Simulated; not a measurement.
## AlGaAs$_{2}$ (R3m), a sublattice moved along a line

These are results of DFT PBEsol, scalar-relativistic, plane waves, PAW, not measurements. The runs took a 420 eV cutoff, a Γ-centred 12×12×12 mesh and Gaussian smearing (0.05 eV). No spin polarisation. Energies are free energies at this smearing, counted from the undisturbed cell; pressure is positive in compression.

The undisturbed cell (as given, not relaxed at this level; it stands at -0.1 GPa, and it needn't be the usual structure):

```yaml
crystal:
  lattice:
    - [2.00566, 1.15797, 6.54588]
    - [-2.00566, 1.15797, 6.54588]
    - [0.00000, -2.31594, 6.54588]
  atoms:
    - { symbol: Al, position: [0.99976, 0.99976, 0.99976] }
    - { symbol: Ga, position: [0.50013, 0.50013, 0.50013] }
    - { symbol: As, position: [0.12484, 0.12484, 0.12484] }
    - { symbol: As, position: [0.62527, 0.62527, 0.62527] }
```

Every As atom is moved by x along the Cartesian unit vector (0.000, 1.000, 0.000); the cell and all other atoms stay fixed.

```tsv
x (Å)	ΔE (meV/cell)	force along x on the moved atoms (eV/Å)	gap on the mesh (eV)
-0.3000	637.7	3.68	0.06
-0.2250	383.2	3.08	0.22
-0.1500	181.4	2.27	0.38
-0.0750	48.2	1.25	0.58
0.0000	0.0	0.00	0.81
0.0750	54.2	-1.49	0.64
0.1500	229.6	-3.24	0.48
0.2250	547.0	-5.28	0.34
0.2625	766.4	-6.43	0.28
0.3000	1030.7	-7.68	0.23
```

Time and hardware: 10 of the runs behind this (PBEsol single point; inputs of 4 atoms) needed 41 s to 1.9 min of wall time each (median 80 s), on one thread of Intel Xeon Platinum 8488C (Sapphire Rapids) or Intel Xeon at 2.7 GHz. Launch command: `dft run input.yaml --threads 1 --pin off --max-ram 2560MiB --backend cpu --events-out ev --progress --plain --runs-dir out`. The hosts were shared, and the program was a development build.
